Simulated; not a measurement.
Computed with an electronic-structure code (plane waves, PAW, 500 eV cutoff): r²SCAN, scalar-relativistic, collinear spin, Γ-centred 8×8×8 mesh, 0.05 eV Gaussian smearing. The datasets are the program's generated set soft_2.

A compound XV2 has these computed properties.

* Space group: I4_1/amd (No. 141) at a tolerance of 0.01 Å
* Conventional cell: a = 5.257 Å, b = 5.257 Å, c = 7.208 Å, α = 90.00°, β = 90.00°, γ = 90.00°
* Volume: 16.60 Å³/atom
* Band gap: zero (metallic)
* Density of states at the Fermi level: 1.4 states/(eV·atom)
* Magnetic state: antiferromagnetic (the only order tried)
* Site spin moments: V -1.06, 1.05 μB
* Spin moment of the cell: 0.00 μB
* Bader charges: X 0.91; V -0.46, -0.45 e
* f electrons (orthogonalised atomic orbitals): X 14.00
* Formation energy from the elements (0 K, uncorrected): 0.04 eV/atom (unstable against the elements)

Sites: X on 4a, V on 8d.

Task: Which element is X?
A. Hf
B. Ta
C. Lu
D. W

Result: A. X is Hf, so the compound is HfV2.

The chain of runs began from a structure of the Materials Project database, expanded in volume; all values here are this work's own. Such entries can be computed or ordered models and not known phases.

Scalar-relativistic only: spin–orbit splittings of the heavy atoms' levels are missing. The run wasn't fully tested for a lower electronic state. Site moments are of spin, integrated over atomic spheres.

The run behind this (6 atoms in its input, 2 SCF iterations) needed 3.1 min (wall time) on 4 threads of Arm Neoverse V2, with a peak memory of 2.8 GiB. Launch command: `dft run input.yaml --threads 4 --pin off --max-ram 7168MiB --backend cpu --events-out ev --progress --plain --runs-dir out`. The host was shared, and the program was a development build.
